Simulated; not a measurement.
# CdTe: stress in a strained cell

Aim: deform CdTe (equal xy, yz and zx engineering shear strains of -2 %) and compute stress, forces and field gradients with LAPW, PAW and all-electron datasets made for the crystal.

Program: an electronic-structure code. Level of theory: DFT PBE, scalar-relativistic. These are calculated values, not measurements.

## 1. The starting structure

It takes space group P6_3mc (No. 186, hexagonal). Conventional cell: a = 4.633 Å, b = 4.633 Å, c = 7.602 Å, α = 90.00°, β = 90.00°, γ = 120.00°. Cd (site symmetry 3m) is surrounded by 4 Te at 2.84 to 2.85 Å. Te (site symmetry 3m) has 4 Cd at 2.84 to 2.85 Å as nearest neighbours.

Coordinates:

```cif
data_structure
_symmetry_space_group_name_H-M 'P6_3mc'
_symmetry_Int_Tables_number 186
_cell_length_a 4.6333
_cell_length_b 4.6333
_cell_length_c 7.6024
_cell_angle_alpha 90.000
_cell_angle_beta 90.000
_cell_angle_gamma 120.000
_cell_volume 141.34
loop_
_atom_site_label
_atom_site_type_symbol
_atom_site_symmetry_multiplicity
_atom_site_Wyckoff_symbol
_atom_site_fract_x
_atom_site_fract_y
_atom_site_fract_z
_atom_site_occupancy
Cd1 Cd 2 b 0.33333 0.66667 0.00036 1
Te1 Te 2 b 0.33333 0.66667 0.37464 1
```

The file gives the conventional cell by its symmetry; the runs use the cell typed in the input.

Atoms are numbered in the order of the input: Cd1, Cd2, Te3, Te4.

## 2. After the deformation

Space group P6_3mc before, P1 after.

## 3. Full-potential LAPW

File input.yaml:

```yaml
crystal:
  lattice:
    - [4.6332671542, -0.0463326715, -0.0463326715]
    - [-2.3567588477, 4.0356933938, -0.0169589348]
    - [-0.0760243218, -0.0760243218, 7.60243218]
  atoms:
    - { symbol: Cd, position: [0.3333333333, 0.6666666667, 0.00036456] }
    - { symbol: Cd, position: [0.6666666667, 0.3333333333, 0.50036456] }
    - { symbol: Te, position: [0.3333333333, 0.6666666667, 0.37463544] }
    - { symbol: Te, position: [0.6666666667, 0.3333333333, 0.87463544] }
kpoints:
  mp_grid: { grid: [8, 8, 4] }
  band_path:
    path:
      - [0.0, 0.0, 0.0]
      - [0.0, 0.0, 0.5]
      - [-0.5, 0.5, 0.0]
      - [0.0, 0.0, 0.0]
      - [0.0, -0.5, 0.0]
      - [-0.5, 0.0, 0.5]
      - [0.0, 0.0, 0.0]
      - [-0.5, 0.0, 0.0]
      - [0.0, -0.5, 0.5]
    npoints: 5
scf:
  occupations: { method: fermi_dirac, width: 0.01 }
hamiltonian:
  xc: pbe
  pseudopotentials: { kind: all_electron, lapw: { basis_error: 0.0005 } }
output:
  forces: true
  stress: true
  eigenvalues: true
```

Launch:

```console
$ dft run input.yaml --threads 1 --pin off --max-ram 4096MiB --backend cpu --events-out ev --progress --plain --runs-dir out
```

Log (excerpt; [...] marks lines left out):

```text
LAPW: plane waves up to 8.500 Å⁻¹, error target 5.0e-4 eV per atom; small_component_spin mean_spin; Cd in spheres of 1.406 Å, 20 of its electrons in bands, Dirac shells []; Te in spheres of 1.388 Å, 24 of its electrons in bands, Dirac shells []
[...]
Pseudopotentials: kind: all_electron
Pseudopotential: Cd, LAPW, valence charge 20, Koelling and Harmon's equation, gaussian nucleus
Pseudopotential: Te, LAPW, valence charge 24, Koelling and Harmon's equation, gaussian nucleus
Functional definition: PBE
[...]
Crystal: 4 atoms, lattice volume = 141.295 Å³
Basis set: ecut = 275.26080470712066 eV, 1475 PW (Γ), FFT grids on a1+a2, −a1, a3, exchange–correlation at level 2
Bands: 53, of which v1, the nominal top of the filled ones, is band 44 counted from 1 (43 counted from 0)
Symmetry: 1 space group operations
Space group: P1 (ITA 1), of the structure as read, at distance tolerance 5.2e-5 Å
k-points: 132 of 256 (time reversal used)
[...]
SCF iter   1: F=—  HF=-674241.905660 eV  |F-HF|=—  |Δ(HF+E_count)|=         —  Δρ=2.00e-2  dr2=1.23e0  ethr=1.39e-3  ⟨swp⟩=2.0  Hψ=45011  notcnv=0
[...]
the basis was enlarged: its passes take 171.6 KiB over the memory plan, 1 of 1 planned eigensolver slots
[...]
SCF iter   9: F=-674241.434998 eV  HF=-674241.434998 eV  |F-HF|=1.51e-9  |Δ(HF+E_count)|=   1.64e-6  Δρ=4.86e-6  dr2=6.30e-8  ethr=9.38e-10  ⟨swp⟩=3.0  Hψ=21430  notcnv=0
[...]
NSCF: frozen V_eff on 41 k-points
SCF converged after 9 iterations
Free energy (F): -674241.434998 eV
[...]
E sigma→0 (E₀):  -674241.434998 eV
Fermi energy:    8.640860 eV
[...]
--- Forces (eV/Å), atoms counted from 1 ---
  atom   1  Cd     0.16463488     0.07470153     0.00658964
  atom   2  Cd    -0.02090438     0.06827810     0.00051961
  atom   3  Te     0.04507555    -0.06825896     0.00124039
  atom   4  Te    -0.18878540    -0.07469962    -0.00836450
[...]
--- Stress (GPa, compression-positive) ---
        1.025498       0.540206       0.339145
        0.540206       1.012664       0.338365
        0.339145       0.338365       1.000684
  P = ⅓ Tr σ = 1.0129 GPa (10.129 kbar)
--- Band table (eV; the first three rows and the last of 132) ---
[...]
```

Run time: 6.1 min. Hardware: 1 thread of Intel Xeon Platinum 8488C (Sapphire Rapids), shared host; peak memory 1.5 GiB.

In short: pressure 1.01 GPa; gap 0.65 eV, direct at Γ; largest force 0.203 eV/Å.

## 4. PAW with frozen cores

input.yaml, as its differences from that of step 3:

```diff
@@ -12,14 +12,2 @@
   mp_grid: { grid: [8, 8, 4] }
-  band_path:
-    path:
-      - [0.0, 0.0, 0.0]
-      - [0.0, 0.0, 0.5]
-      - [-0.5, 0.5, 0.0]
-      - [0.0, 0.0, 0.0]
-      - [0.0, -0.5, 0.0]
-      - [-0.5, 0.0, 0.5]
-      - [0.0, 0.0, 0.0]
-      - [-0.5, 0.0, 0.0]
-      - [0.0, -0.5, 0.5]
-    npoints: 5
 scf:
@@ -28,3 +16,3 @@
   xc: pbe
-  pseudopotentials: { kind: all_electron, lapw: { basis_error: 0.0005 } }
+  pseudopotentials: { kind: paw }
 output:
@@ -33 +21,6 @@
   eigenvalues: true
+  efg: { contact_densities: true }
+  write_density: true
+  write_potential: true
+  elf: true
+  volumetric_format: npy
```

Launch:

```console
$ dft run input.yaml --threads 1 --pin off --max-ram 4096MiB --backend cpu --events-out ev --progress --plain --runs-dir out
```

Log (excerpt; [...] marks lines left out):

```text
Cd, Te: output.efg is read without spin–orbit coupling, which moves field gradients at and beside such atoms by some per cent and up to a factor of two; PAW files take it under magnetization.noncollinear and magnetization.spin_orbit
[...]
Pseudopotentials: kind: paw
Pseudopotential: Cd, paw, valence charge 20, recommended cutoff 420 eV (normal)
Pseudopotential: Te, paw, valence charge 16, recommended cutoff 420 eV (normal)
[... 1 set-up line as earlier in the session ...]
[...]
Crystal: 4 atoms, lattice volume = 141.295 Å³
Basis set: ecut = 420 eV, 2767 PW (Γ), exchange–correlation on 64×64×108 points (8 copies of the dense FFT grid, shifted against one another)
Bands: 44, of which v1, the nominal top of the filled ones, is band 36 counted from 1 (35 counted from 0)
[... 2 set-up lines as earlier in the session ...]
[...]
--- Stress (GPa, compression-positive) ---
        1.013995       0.540295       0.339315
        0.540295       1.001186       0.338536
        0.339315       0.338536       0.989154
  P = ⅓ Tr σ = 1.0014 GPa (10.014 kbar)
--- PAW observables at the nuclei: V_zz in 10²¹ V/m², potentials from the cell's mean, atoms counted from 1 ---
  atom   1  Cd V_zz =    -1.454266   η = 0.7231   by run symmetry: allowed
            electrostatic potential = -7703.870606 V   contact ρ = 1035920.196664 e/Å³
  atom   2  Cd V_zz =    +0.965390   η = 0.4536   by run symmetry: allowed
            electrostatic potential = -7703.871964 V   contact ρ = 1035920.103150 e/Å³
  atom   3  Te V_zz =    -2.165417   η = 0.4393   by run symmetry: allowed
            electrostatic potential = -8645.961199 V   contact ρ = 1468716.809665 e/Å³
  atom   4  Te V_zz =    -1.367872   η = 0.7355   by run symmetry: allowed
            electrostatic potential = -8645.960302 V   contact ρ = 1468716.804947 e/Å³
--- Band table (eV; the first three rows and the last of 132) ---
[...]
```

Wall time 64 s (1 thread of Intel Xeon Platinum 8488C (Sapphire Rapids), shared host); peak memory 0.82 GiB.

Read from it: pressure 1.00 GPa; gap on the k mesh 0.65 eV; largest force 0.203 eV/Å; Vzz Cd1 -1.45 (η = 0.72), Cd2 0.97 (η = 0.45), Te3 -2.17 (η = 0.44), Te4 -1.37 (η = 0.74) (10²¹ V/m²).

Density in a lattice plane of the grid's cell (edges 4.63 and 7.60 Å, at 0.333 of the third edge), which holds Cd and Te.

Values in e/Å³, 12 rows by 8 columns:
```
 0.18  0.10  0.11  0.25  0.99  9.98  6.41  0.60
 0.13  0.05  0.06  0.21  1.04 10.32  6.27  0.54
 0.06  0.02  0.03  0.10  0.35  0.75  0.60  0.23
 0.03  0.01  0.02  0.05  0.16  0.31  0.27  0.11
 0.06  0.03  0.04  0.09  0.57  4.47  2.97  0.29
 0.13  0.10  0.10  0.17  2.12 21.82 13.61  0.67
 0.17  0.20  0.19  0.18  0.63  4.52  2.68  0.30
 0.14  0.19  0.17  0.11  0.10  0.16  0.13  0.10
 0.07  0.10  0.08  0.05  0.03  0.03  0.03  0.04
 0.04  0.05  0.04  0.03  0.02  0.02  0.02  0.02
 0.06  0.08  0.07  0.06  0.07  0.10  0.10  0.07
 0.14  0.13  0.12  0.14  0.32  0.60  0.54  0.26
```
Columns run along the first of these edges and rows up along the second, over one cell in 8 and 12 even steps from the bottom left corner. Atoms in the plane (fractional): Cd at (0.67, 0.50), Te at (0.67, 0.87).

ELF in the same plane.

Values, 12 rows by 8 columns:
```
0.49 0.16 0.19 0.66 0.48 0.04 0.11 0.56
0.53 0.11 0.19 0.66 0.46 0.04 0.12 0.54
0.32 0.03 0.08 0.51 0.64 0.55 0.58 0.65
0.09 0.02 0.02 0.15 0.29 0.26 0.26 0.24
0.13 0.13 0.12 0.15 0.24 0.46 0.41 0.19
0.26 0.49 0.45 0.19 0.39 0.85 0.68 0.25
0.50 0.65 0.65 0.31 0.23 0.47 0.41 0.17
0.57 0.64 0.63 0.42 0.17 0.18 0.17 0.23
0.37 0.52 0.48 0.24 0.07 0.05 0.05 0.12
0.10 0.18 0.15 0.06 0.03 0.03 0.03 0.03
0.14 0.16 0.14 0.15 0.35 0.50 0.47 0.28
0.28 0.17 0.17 0.42 0.66 0.52 0.53 0.67
```
Columns run along the first of these edges and rows up along the second, over one cell in 8 and 12 even steps from the bottom left corner. Atoms in the plane (fractional): Cd at (0.67, 0.50), Te at (0.67, 0.87).

Both are smooth fields of the valence electrons: close to the nuclei they are not physical.

Outside the cores ELF peaks at 0.69 beside Te, off the lines to its neighbours, 1.3 Å from Te; 0.68 on the Te–Cd line, 1.3 Å from Te.

## 5. All-electron PAW on datasets made for the crystal

input.yaml, as its differences from that of step 4:

```diff
@@ -16,3 +16,3 @@
   xc: pbe
-  pseudopotentials: { kind: paw }
+  pseudopotentials: { kind: all_electron, datasets: crystal }
 output:
@@ -22,5 +22 @@
   efg: { contact_densities: true }
-  write_density: true
-  write_potential: true
-  elf: true
-  volumetric_format: npy
```

Launch:

```console
$ dft run input.yaml --threads 1 --pin off --max-ram 4096MiB --backend cpu --events-out ev --progress --plain --runs-dir out
```

Log (excerpt; [...] marks lines left out):

```text
[...]
Cd, Te: output.efg is read without spin–orbit coupling, which moves field gradients at and beside such atoms by some per cent and up to a factor of two; PAW files take it under magnetization.noncollinear and magnetization.spin_orbit
[...]
[... 1 set-up line as earlier in the session ...]
Pseudopotential: Cd, paw, valence charge 20, recommended cutoff 240 eV (normal), Koelling and Harmon's equation, gaussian nucleus
Pseudopotential: Te, paw, valence charge 16, recommended cutoff 240 eV (normal), Koelling and Harmon's equation, gaussian nucleus
[... 1 set-up line as earlier in the session ...]
[...]
Crystal: 4 atoms, lattice volume = 141.295 Å³
Basis set: ecut = 240 eV, 1191 PW (Γ), exchange–correlation on 48×48×80 points (8 copies of the dense FFT grid, shifted against one another)
Bands: 22, of which v1, the nominal top of the filled ones, is band 18 counted from 1 (17 counted from 0)
[...]
--- PAW observables at the nuclei: V_zz in 10²¹ V/m², potentials from the cell's mean, atoms counted from 1 ---
  atom   1  Cd V_zz =    -1.473751   η = 0.7213   by run symmetry: allowed
            electrostatic potential = -7703.797020 V   contact ρ = 1035900.612888 e/Å³
  atom   2  Cd V_zz =    +0.976970   η = 0.4561   by run symmetry: allowed
            electrostatic potential = -7703.798205 V   contact ρ = 1035900.517884 e/Å³
  atom   3  Te V_zz =    -2.133946   η = 0.4410   by run symmetry: allowed
            electrostatic potential = -8645.948872 V   contact ρ = 1468558.013805 e/Å³
  atom   4  Te V_zz =    -1.359465   η = 0.7279   by run symmetry: allowed
            electrostatic potential = -8645.947768 V   contact ρ = 1468558.008813 e/Å³
--- Band table (eV; the first three rows and the last of 132) ---
  k-point 0: bands = ["-2.7141", "-2.3492", "0.0935", "0.1017", "0.1073", "0.1446", "0.1498", "0.3134", "0.3152", "0.3428", "0.3438", "0.6526", "4.0424", "7.5053", "7.5603", "8.1908", "8.2436", "8.3146", "8.9669", "9.9016"]
[...]
```

Wall time 65 s (1 thread of Intel Xeon Platinum 8488C (Sapphire Rapids), shared host); peak memory 1.5 GiB.

Read from it: pressure 1.01 GPa; gap on the k mesh 0.65 eV; largest force 0.203 eV/Å; Vzz Cd1 -1.47 (η = 0.72), Cd2 0.98 (η = 0.46), Te3 -2.13 (η = 0.44), Te4 -1.36 (η = 0.73) (10²¹ V/m²).

## 6. Side by side

Stress (GPa, compression positive):

| method | xx | yy | zz | yz | xz | xy |
| --- | --- | --- | --- | --- | --- | --- |
| LAPW | 1.03 | 1.01 | 1.00 | 0.34 | 0.34 | 0.54 |
| PAW | 1.01 | 1.00 | 0.99 | 0.34 | 0.34 | 0.54 |
| crystal datasets | 1.03 | 1.01 | 1.00 | 0.34 | 0.34 | 0.54 |

Forces (eV/Å):

```csv
atom,LAPW x,LAPW y,LAPW z,PAW x,PAW y,PAW z,crystal datasets x,crystal datasets y,crystal datasets z
Cd1,0.165,0.075,0.007,0.164,0.075,0.007,0.165,0.075,0.007
Cd2,-0.021,0.068,0.001,-0.021,0.068,0.000,-0.021,0.068,0.001
Te3,0.045,-0.068,0.001,0.045,-0.068,0.001,0.045,-0.068,0.001
Te4,-0.189,-0.075,-0.008,-0.189,-0.075,-0.008,-0.189,-0.075,-0.008
```

```
          method  pressure (GPa)  gap on the k mesh (eV)  largest force (eV/Å)  Vzz Cd1 (10²¹ V/m²)  Vzz Cd2 (10²¹ V/m²)  Vzz Te3 (10²¹ V/m²)  SCF cycles, all passes
            LAPW            1.01                    0.65                 0.203                    –                    –                    –                       9
             PAW            1.00                    0.65                 0.203                -1.45                 0.97                -2.17                       7
crystal datasets            1.01                    0.65                 0.203                -1.47                 0.98                -2.13                       9
```

## 7. Results

```
                                 quantity                                           value
                                 pressure  LAPW 1.01, PAW 1.00, crystal datasets 1.01 GPa
largest shear or deviatoric stress (LAPW)                                        0.54 GPa
```

What this shows: The largest part of the stress beyond the pressure is 0.54 GPa in size, in the xy component; the atoms are carried along and not relaxed. No run of the undeformed cell stands beside it, so the pressure holds what the given cell had before the change. PAW: stress within 0.01 GPa of LAPW, forces within 1 meV/Å. Crystal datasets: stress within 0.01 GPa of LAPW, forces within 1 meV/Å. Spin-orbit coupling is left out, though the cell holds Te; in elements this heavy it can shift bands and gaps by tenths of an eV.

The gaps are Kohn-Sham values of a semilocal functional, not quasiparticle or optical gaps. Such gaps usually fall short of the measured ones; spin-orbit coupling, left out here, narrows gaps with Te, so the two errors partly cancel.
